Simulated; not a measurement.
Relaxation of ScRu

Method: DFT PBE, scalar-relativistic, plane waves, PAW. (420 eV cutoff, 14×14×14 k-mesh, Gaussian smearing of 0.10 eV, no spin polarisation)

What was changed: relaxed at 20 GPa.

Other phases may be more stable at this pressure.

Input:

```yaml
crystal:
  lattice:
    - [3.0907700551, 0.0, 0.0]
    - [0.0, 3.0907700551, 0.0]
    - [0.0, 0.0, 3.0907700551]
  atoms:
    - { symbol: Sc, position: [0.5, 0.5, 0.5] }
    - { symbol: Ru, position: [0.0, 0.0, 0.0] }
basis:
  ecutwfc: 420
kpoints:
  mp_grid: { grid: [14, 14, 14] }
hamiltonian:
  xc: pbe
scf:
  occupations: { method: gaussian, width: 0.1 }
output:
  forces: true
  stress: true
  eigenvalues: true
relax:
  adjacent_minimum: "off"
  f_tol: 0.008
  max_steps: 50
  cell: { stress_tol: 0.08, p_target: 20.0 }
```

F is the free energy. Steps run on the plane waves of an earlier cell, but the last one, and at times one on the way, on a freshly chosen basis, so a repeated geometry can differ a little in energy. The relaxation lowers the enthalpy F + PV at the target pressure, so F itself can rise.

Steps:

```json
{"step": "1", "F − F(1) (eV)": "0.0000", "largest force component (eV/Å)": "0.000", "V (Å³/atom)": "14.763", "P (GPa)": "20.51"}
{"step": "2", "F − F(1) (eV)": "-0.0170", "largest force component (eV/Å)": "0.000", "V (Å³/atom)": "14.831", "P (GPa)": "19.49"}
{"step": "3", "F − F(1) (eV)": "-0.0086", "largest force component (eV/Å)": "0.000", "V (Å³/atom)": "14.797", "P (GPa)": "20.00"}
{"step": "4", "F − F(1) (eV)": "-0.0086", "largest force component (eV/Å)": "0.000", "V (Å³/atom)": "14.797", "P (GPa)": "20.00"}
```

Relaxed structure:

```yaml
crystal:
  lattice:
    - [3.09315, 0.00000, 0.00000]
    - [0.00000, 3.09315, 0.00000]
    - [0.00000, 0.00000, 3.09315]
  atoms:
    - { symbol: Sc, position: [0.50000, 0.50000, 0.50000] }
    - { symbol: Ru, position: [0.00000, 0.00000, 0.00000] }
```

Symmetry: Pm-3m, No. 221, cubic system. Conventional cell: a = 3.093 Å, b = 3.093 Å, c = 3.093 Å, α = 90.00°, β = 90.00°, γ = 90.00°. Sc (site symmetry m-3m) has 8 Ru at 2.68 Å as nearest neighbours. Around Ru (site symmetry m-3m) lie 8 Sc at 2.68 Å.

The run converged. The run took of the order of 40 core-seconds.